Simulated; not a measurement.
# Relaxing AlGaN2

Computed with an electronic-structure code, DFT PBE, scalar-relativistic, plane waves, PAW. Run with 420 eV cutoff, 8×8×6 k-mesh, Gaussian smearing of 0.02 eV, no spin polarisation.

What was changed: uniaxial strain along a, with b, c and atoms relaxed: -2.0 %.

Command:

```bash
dft run input.yaml --threads 1 --pin off --max-ram 2560MiB --backend cpu --events-out ev --progress --plain --runs-dir out
```

Input:

```yaml
crystal:
  lattice:
    - [3.1049080144, 0.0, 0.0]
    - [0.0, 3.1841148515, 0.0]
    - [0.0, 0.0, 4.485456442]
  atoms:
    - { symbol: Al, position: [0.5, 0.5, 0.5] }
    - { symbol: Ga, position: [0.0, 0.0, 0.0] }
    - { symbol: "N", position: [0.5, 0.0, 0.7382749178] }
    - { symbol: "N", position: [0.0, 0.5, 0.2617250822] }
basis:
  ecutwfc: 420
kpoints:
  mp_grid: { grid: [8, 8, 6] }
hamiltonian:
  xc: pbe
scf:
  occupations: { method: gaussian, width: 0.02 }
output:
  forces: true
  stress: true
  eigenvalues: true
relax:
  adjacent_minimum: "off"
  f_tol: 0.008
  max_steps: 40
  cell: { stress_tol: 0.015, fix: [a, angles] }
```

F is the free energy. Steps run on the plane waves of an earlier cell, but the last one, and at times one on the way, on a freshly chosen basis, so a repeated geometry can differ a little in energy. The held parts of the cell keep their stress, so P needn't end at zero.

Steps:

```tsv
step	F − F(1) (eV)	largest force component (eV/Å)	V (Å³/atom)	P (GPa)
1	0.0000	0.230	11.086	2.05
2	-0.0036	0.178	11.082	2.07
3	-0.0055	0.052	11.080	2.03
4	-0.0057	0.003	11.080	2.03
5	-0.0056	0.003	11.080	2.03
6	-0.0056	0.000	11.080	2.03
7	-0.0056	0.000	11.080	2.03
```

Relaxed structure:

```cif
data_structure
_symmetry_space_group_name_H-M 'P 1'
_symmetry_Int_Tables_number 1
_cell_length_a 3.1049
_cell_length_b 3.1621
_cell_length_c 4.5141
_cell_angle_alpha 90.000
_cell_angle_beta 90.000
_cell_angle_gamma 90.000
_cell_volume 44.32
loop_
_atom_site_label
_atom_site_type_symbol
_atom_site_fract_x
_atom_site_fract_y
_atom_site_fract_z
_atom_site_occupancy
Al1 Al 0.50000 0.50000 0.50116 1
Ga1 Ga 0.00000 0.00000 0.00142 1
N1 N 0.50000 0.00000 0.73734 1
N2 N 0.00000 0.50000 0.26009 1
```

The structure is orthorhombic, space group Pmm2 (No. 25). Conventional cell: a = 3.105 Å, b = 3.162 Å, c = 4.514 Å, α = 90.00°, β = 90.00°, γ = 90.00°. Al (site symmetry mm2) has 4 N at 1.90 to 1.91 Å as nearest neighbours. Ga (site symmetry mm2) is surrounded by 4 N at 1.96 to 1.97 Å. N (site symmetry mm2) is surrounded by 2 Al at 1.91 Å and 2 Ga at 1.96 Å. N (site symmetry mm2) has 2 Al at 1.90 Å and 2 Ga at 1.97 Å as nearest neighbours.

The run converged. The run took 27 s on 1 thread of Intel(R) Xeon(R) 6975P-C (Granite Rapids) (shared host), peak memory 0.42 GiB.